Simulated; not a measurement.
Axial (c/a) deformation path in BaSrO₂

Computed with an electronic-structure code, DFT PBE, scalar-relativistic, plane waves, PAW. The runs took a 420 eV cutoff, a Γ-centred 9×9×9 mesh and Gaussian smearing (0.05 eV). Spin–orbit coupling is left out, which matters for the heavy elements here. No spin polarisation. Energies are free energies at this smearing, counted from the undisturbed cell; pressure is positive in compression.

Zero of the scan (as given, not relaxed at this level; it stands at -1.0 GPa, and it needn't be the usual structure):

```
CELL_PARAMETERS angstrom
1.91058 1.10307 6.25699
-1.91058 1.10307 6.25699
0.00000 -2.20615 6.25699
ATOMIC_POSITIONS crystal
Ba 0.00000 0.00000 0.00000
Sr 0.50000 0.50000 0.50000
O 0.75550 0.75550 0.75550
O 0.24450 0.24450 0.24450
```

At fixed volume and fractional coordinates, lengths along (0.000, 0.000, 1.000) are scaled against those across it; ρ is that ratio over its starting value.

```csv
ρ,ΔE (meV/atom)
0.800,132.6
0.850,77.9
0.920,23.5
0.960,6.2
1.000,0.0
1.050,8.5
1.100,35.8
1.200,147.9
1.300,336.2
```

Q: Predict the gap on the mesh (eV) at each point.

A:
| ρ | gap on the mesh (eV) |
| --- | --- |
| 0.800 | 2.56 |
| 0.850 | 2.61 |
| 0.920 | 2.70 |
| 0.960 | 2.73 |
| 1.000 | 2.73 |
| 1.050 | 2.69 |
| 1.100 | 2.57 |
| 1.200 | 2.12 |
| 1.300 | 1.48 |

Timing: 9 of the runs behind this (PBE single point; inputs of 4 atoms) took 3.6 to 4.3 s of wall time each (median 3.9 s), on one thread (processor not recorded). Launch command: `dft run input.yaml --threads 1 --pin off --max-ram 1228MiB --backend cpu --events-out ev --progress --plain --runs-dir out`. The program was a development build.
